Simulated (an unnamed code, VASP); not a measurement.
This is a calculation of AlN for VASP 6.6.1.

Contents of INCAR:

```
ALGO = Normal
EDIFF = 1E-7
EDIFFG = -0.02
ENCUT = 600
GGA = RP
IBRION = 2
ISIF = 3
ISMEAR = -1
LASPH = T
LCHARG = F
LREAL = F
LWAVE = F
NELM = 100
NSW = 40
PREC = Accurate
SIGMA = 0.05
```

Contents of KPOINTS:

```
k-points
0
Gamma
  7 7 5
```

The input POSCAR:

```
AlN
1.0
    3.1130000000      0.0000000000      0.0000000000
   -1.5565000000      2.6959370820      0.0000000000
    0.0000000000      0.0000000000      4.9810000000
Al N
2 2
Direct
    0.6666666667      0.3333333333      0.5000000000
    0.3333333333      0.6666666667      0.0000000000
    0.6666666667      0.3333333333      0.8800000000
    0.3333333333      0.6666666667      0.3800000000
```

Potentials or basis: VASP PAW PBE potentials, release 64 (Al, N).

The run is started by

```console
$ cat potpaw_PBE.64/Al/POTCAR potpaw_PBE.64/N/POTCAR > POTCAR
$ mpirun -np 1 vasp_std > vasp.out
```

Question: Set up the same calculation for the unnamed code. Potentials there: unnamed-code PAW.

Answer: As run (the cutoff follows the program's own potentials):

The input input.yaml:

```yaml
crystal:
  lattice:
    - [3.113, 0.0, 0.0]
    - [-1.5565, 2.695937082, 0.0]
    - [0.0, 0.0, 4.981]
  atoms:
    - { symbol: Al, position: [0.6666666667, 0.3333333333, 0.5] }
    - { symbol: Al, position: [0.3333333333, 0.6666666667, 0.0] }
    - { symbol: "N", position: [0.6666666667, 0.3333333333, 0.88] }
    - { symbol: "N", position: [0.3333333333, 0.6666666667, 0.38] }
hamiltonian:
  xc: rpbe
  pseudopotentials: { kind: paw }
kpoints:
  mp_grid: { grid: [7, 7, 5] }
scf:
  occupations: { method: fermi_dirac, width: 0.05 }
output:
  forces: true
  stress: true
  eigenvalues: true
relax:
  f_tol: 0.01
  max_steps: 40
  cell: { stress_tol: 0.05 }
```

Potentials or basis: unnamed-code PAW.

Command:

```sh
$ dft run input.yaml --threads 2 --pin off --max-ram 5632MiB --backend cpu --events-out ev --progress --plain --runs-dir out
```

Both were run:

|  | VASP | unnamed code | unnamed code less VASP |
| --- | --- | --- | --- |
| gap on the k mesh at the Fermi level, each at its own relaxed structure (eV) | 3.97 | 3.91 | -0.053 |
| relaxed volume (Å³/atom) | 10.80 | 10.84 | +0.039 |
| relaxed cell length with the largest relative difference (Å) | 3.145 | 3.149 | +0.0042 |
| energy change over the relaxation (meV/atom) | -7 | -9 | -1.7 |

Caveats: the PAW data sets were made with another functional, which shifts forces and pressure a little (VASP); odd divisions of the mesh miss points on the zone boundary, where band edges often lie, so the gap on the mesh can be too wide (unnamed code); the plane-wave basis is chosen anew once the cell has moved, so the energies of steps on either side of that aren't comparable (unnamed code); the pressure holds a Pulay correction of +0.4 GPa for the finite cutoff (unnamed code); the PAW data sets come from PBE, with cores solved anew for the run's functional, which leaves a small shift of forces and pressure (unnamed code). As with any semilocal functional, this RPBE gap is likely too small. Zero-point motion and thermal expansion aren't in these numbers.

Run times:

- unnamed code: 8.1 s of wall time on 2 threads of an Arm Neoverse V1, started by `dft run input.yaml --threads 2 --pin off --max-ram 5632MiB --backend cpu --events-out ev --progress --plain --runs-dir out`.

Each run was timed once on a shared host, so it is rough. The unnamed code's time covers its whole relaxation, of 8 steps. The unnamed code was a development build. These times show the scale of the cost.
